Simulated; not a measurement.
## KH₃O₂: field gradients at two levels of theory

Cell: a computed structure from the Materials Project (it need not be an observed phase), atoms as given.

```cif
data_KH3O2
_symmetry_space_group_name_H-M 'P2_1/c'
_symmetry_Int_Tables_number 14
_cell_length_a 5.7810
_cell_length_b 5.6918
_cell_length_c 7.8753
_cell_angle_alpha 90.000
_cell_angle_beta 109.786
_cell_angle_gamma 90.000
loop_
_atom_site_label
_atom_site_type_symbol
_atom_site_symmetry_multiplicity
_atom_site_Wyckoff_symbol
_atom_site_fract_x
_atom_site_fract_y
_atom_site_fract_z
K K 4 e 0.6996 0.7551 0.4234
H5 H 4 e 0.9865 0.9755 0.2468
H9 H 4 e 0.2292 0.7106 0.1539
H13 H 4 e 0.2290 0.7031 0.4585
O17 O 4 e 0.6569 0.2439 0.9148
O18 O 4 e 0.9445 0.1416 0.2374
```

One atom of each set is listed.

First run. All values are calculated (DFT, PBE, plane waves and PAW, scalar-relativistic, 420 eV cutoff, Γ-centred 4×4×3 k-points, Fermi–Dirac smearing 0.02 eV), not measured.

```
site  V_zz (10²¹ V/m²)     η
   K             -0.95  0.24
  H5              4.02  0.02
  H9              2.21  0.12
 H13              2.17  0.12
 O17             -9.96  0.92
 O18             11.70  0.12
```

Second run. The same atoms and settings, except that the functional is r2SCAN and the cutoff is 500 eV.

(1) What does the second run give?

Answers

(1) 

| site | V_zz | η | change of V_zz |
| --- | --- | --- | --- |
| K | -1.06 | 0.22 | -0.11 |
| H5 | 3.95 | 0.02 | -0.07 |
| H9 | 2.10 | 0.13 | -0.11 |
| H13 | 2.05 | 0.13 | -0.12 |
| O17 | -10.27 | 0.90 | -0.31 |
| O18 | 12.10 | 0.11 | +0.40 |

The largest change of V_zz is on O18, from 11.70 to 12.10. In per cent, |V_zz| changes by +12 on K, -5 to -2 on H, +3 on O (all sites that start above 0.5).

The lattice is static: at room temperature water may turn and average the couplings of its hydrogen.
For the first run: The largest force is 0.4 eV/Å, so the atoms aren't at the calculated equilibrium and relaxing them would move these values.

Of two timed runs behind this (inputs of 24 atoms), the shorter took 25 s of wall time and the longer 52 s, on one thread of Intel Xeon Platinum 8375C (Ice Lake). Launch command: `dft run input.yaml --threads 1 --pin off --max-ram 2560MiB --backend cpu --events-out ev --progress --plain --runs-dir out`. The hosts were shared, and the program was a development build.
